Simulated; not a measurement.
In2Au:

```
Au In
1.0
     0.00000    3.25100    3.25100
     3.25100    0.00000    3.25100
     3.25100    3.25100    0.00000
Au In
1 2
Cartesian
  0.0000 0.0000 0.0000
  4.8765 4.8765 4.8765
  1.6255 1.6255 1.6255
```

```yaml
Program: an electronic-structure code
Task: relaxation of cell and atoms
Functional: revPBE
Dispersion: D4
Potentials_or_basis: built-in PAW
Cutoff: "420 eV (not typed: the program's choice for these potentials)"
k_mesh: 7 × 7 × 7
Occupations: fermi-dirac, width 0.05 eV
Spin: no spin polarisation
```

At the start: volume 22.91 Å³/atom.

Task: How do energy, volume and symmetry change on relaxing?

Result: It ends after 5 steps and the volume is 24.02 Å³/atom (+4.8 %); space group Fm-3m (No. 225, to 0.05 Å).

The path:
```csv
step,energy change (eV),largest force (eV/Å),volume (Å³)
1,0.0000,0.0000,68.72
2,-0.0206,0.0000,73.68
3,-0.0275,0.0000,72.15
4,-0.0276,0.0000,72.05
5,-0.0289,0.0000,72.05
```

Final structure:
```xyz
3
Lattice="0.0000 3.3026 3.3026 3.3026 0.0000 3.3026 3.3026 3.3026 0.0000" Properties=species:S:1:pos:R:3 pbc="T T T"
Au    0.0000    0.0000    0.0000
In    4.9540    4.9540    4.9540
In    1.6513    1.6513    1.6513
```

Caveat: the plane-wave basis is chosen anew once the cell has moved, so the energies of steps on either side of that aren't comparable; pairwise dispersion overbinds metals, which lowers pressure and volume; the PAW data sets come from PBE, with cores solved anew for the run's functional, which leaves a small shift of forces and pressure.

The revPBE+D4 cell relaxation behind this (3 atoms in its input) took 15 s of wall time on 2 threads of Intel Xeon Platinum 8259CL (Skylake/Cascade Lake), with a peak memory of 0.44 GiB. The command was `dft run input.yaml --threads 2 --pin off --max-ram 5632MiB --backend cpu --events-out ev --progress --plain --runs-dir out`. The host was shared, so the time is rough. The program was a development build.
